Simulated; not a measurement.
# Bi2Te2S: a trial structure relaxed

Where does Bi2Te2S go from the start given, structure reported for this formula (R-3m, No. 166)?

Method: DFT PBE, scalar-relativistic, plane waves, PAW.

### 1 The starting structure

Symmetry: R-3m, No. 166, trigonal system. The conventional cell has a = 4.317 Å, b = 4.317 Å, c = 30.013 Å, α = 90.00°, β = 90.00°, γ = 120.00°. Around Bi (site symmetry 3m) lie 3 S at 3.05 Å and 3 Te at 3.12 Å. Te (site symmetry 3m) has 3 Bi at 3.12 Å as nearest neighbours. S (site symmetry -3m) has 6 Bi at 3.05 Å as nearest neighbours.

Coordinates:

```
CELL_PARAMETERS angstrom
2.15853 1.24623 10.00419
-2.15853 1.24623 10.00419
0.00000 -2.49245 10.00419
ATOMIC_POSITIONS crystal
Bi 0.60800 0.60800 0.60800
Bi 0.39200 0.39200 0.39200
Te 0.21200 0.21200 0.21200
Te 0.78800 0.78800 0.78800
S 0.00000 0.00000 0.00000
```

### 2 A first look at the start

File input.yaml:

```yaml
crystal:
  lattice:
    - [2.1585286504, 1.2462270973, 10.0041877458]
    - [-2.1585286504, 1.2462270973, 10.0041877458]
    - [0.0, -2.4924541947, 10.0041877458]
  atoms:
    - { symbol: Bi, position: [0.608, 0.608, 0.608] }
    - { symbol: Bi, position: [0.392, 0.392, 0.392] }
    - { symbol: Te, position: [0.212, 0.212, 0.212] }
    - { symbol: Te, position: [0.788, 0.788, 0.788] }
    - { symbol: S, position: [0.0, 0.0, 0.0] }
basis:
  ecutwfc: 420
kpoints:
  mp_grid: { grid: [6, 6, 6] }
hamiltonian:
  xc: pbe
scf:
  occupations: { method: gaussian, width: 0.1 }
  lower_state_search: "off"
output:
  forces: true
  stress: true
  eigenvalues: true
```

On the command line:

```console
$ dft run input.yaml --threads 1 --pin off --max-ram 2560MiB --backend cpu --events-out ev --progress --plain --runs-dir out
```

Log (excerpt; [...] marks lines left out):

```text
Warning: RAYON_NUM_THREADS=1 ignored (pool sized by the plan → 1); use --threads N
[...]
Pseudopotentials: kind: paw
Pseudopotential: Bi, paw, valence charge 15, recommended cutoff 420 eV (normal), Bi.paw
Pseudopotential: Te, paw, valence charge 16, recommended cutoff 420 eV (normal), Te.paw
Pseudopotential: S, paw, valence charge 6, recommended cutoff 420 eV (normal), S.paw
Functional definition: PBE
[...]
Crystal: 5 atoms, lattice volume = 161.469 Å³
Basis set: ecut = 420 eV, 3153 PW (Γ), FFT grids on a1−a3, a2−a3, a3, exchange–correlation on 60×60×144 points (8 copies of the dense FFT grid, shifted against one another)
Bands: 41, of which v1, the nominal top of the filled ones, is band 34 counted from 1 (33 counted from 0)
[...]
SCF converged after 7 iterations
Free energy (F): -39656.444287 eV
[...]
E sigma→0 (E₀):  -39656.444217 eV
Entropy (-TS):   -0.000141 eV (-0.028 meV/atom)
Fermi energy:    8.533912 eV
[...]
--- Forces (eV/Å), atoms counted from 1 ---
  atom   1  Bi     0.00000000     0.00000000    -0.41266628
  atom   2  Bi    -0.00000000    -0.00000000     0.41266628
  atom   3  Te     0.00000000    -0.00000000     0.68237486
  atom   4  Te    -0.00000000     0.00000000    -0.68237486
  atom   5  S     -0.00000000     0.00000000    -0.00000000
[...]
--- Stress (GPa, compression-positive) ---
       -1.068548       0.000000      -0.000000
        0.000000      -1.068548       0.000000
       -0.000000       0.000000      -1.866413
  P = ⅓ Tr σ = -1.3345 GPa (-13.345 kbar)
--- Band table (eV; the first three rows and the last of 32) ---
[...]
```

It took 8.8 s on 1 thread of Arm Neoverse V2, shared host; peak memory 0.48 GiB.

Read-out: pressure -1.3 GPa, largest force 0.68 eV/Å, gap on this mesh 0.23 eV. With stress or forces this large, a rough relaxation on a coarse mesh goes ahead of the careful one.

(Part 1 of 4 ends here.)
